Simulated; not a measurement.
## LaGePt: what a change of scf.occupations.width, scf.occupations.method, hamiltonian.hubbard does

Level of theory: PBE, no spin polarisation, scalar-relativistic; plane waves to 420 eV (PAW set soft_2), k-mesh 3×3×3. These are the settings of the reference run.

Cell:

```
cell
1.0
    -4.3006   -8.6013    0.0000
     8.6013   -4.3006    0.0000
    -2.1503    6.4510    7.5790
Ge La Pt
10 10 10
Direct
  0.7694 0.4694 0.3388
  0.5694 0.8694 0.3388
  0.3694 0.2694 0.3388
  0.1694 0.6694 0.3388
  0.9694 0.0694 0.3388
  0.7194 0.3194 0.8388
  0.5194 0.7194 0.8388
  0.3194 0.1194 0.8388
  0.1194 0.5194 0.8388
  0.9194 0.9194 0.8388
  0.9494 0.8494 0.4988
  0.7494 0.2494 0.4988
  0.5494 0.6494 0.4988
  0.3494 0.0494 0.4988
  0.1494 0.4494 0.4988
  0.4994 0.4994 0.9988
  0.2994 0.8994 0.9988
  0.0994 0.2994 0.9988
  0.8994 0.6994 0.9988
  0.6994 0.0994 0.9988
  0.9352 0.6352 0.6704
  0.7352 0.0352 0.6704
  0.5352 0.4352 0.6704
  0.3352 0.8352 0.6704
  0.1352 0.2352 0.6704
  0.0852 0.0852 0.1704
  0.8852 0.4852 0.1704
  0.6852 0.8852 0.1704
  0.4852 0.2852 0.1704
  0.2852 0.6852 0.1704
```

The reference run of this cell is solved again as a single point with these keys changed:

| key | reference run | changed run |
| --- | --- | --- |
| scf.occupations.width | 0.05 | not typed |
| scf.occupations.method | gaussian | tetrahedron_uncorrected |
| hamiltonian.hubbard | not typed | {sites: [{species: Pt, l: d, u_eff: 5.0}], double_counting: fll} |

Q: Does this change matter?

A: 

| quantity | reference run | changed run |
| --- | --- | --- |
| pressure (GPa) | 0.0 | 1.7 |
| largest force (eV/Å) | 0.03 | 0.05 |
| gap on the mesh (eV) | 0.00 | 0.00 |

The Hamiltonian isn't the same, so energies aren't compared. It took 11 iterations.

Caveats: a single point, atoms not relaxed again; a change of U can also leave the f or d shell in another state.

Time and hardware: 3 timed runs behind this (inputs of 6 to 30 atoms) needed 18 to 24 s of wall time each, on 8 threads of Intel Xeon 6975P-C (Granite Rapids). For example: PBE single point (30 atoms), 18 s; PBE cell relaxation (6 atoms), 24 s. Launch command: `dft run input.yaml --threads 8 --pin off --max-ram 14336MiB --backend cpu --events-out ev --progress --plain --runs-dir out`. This isn't a like-for-like benchmark. The hosts were shared with other jobs. The program was a development build.
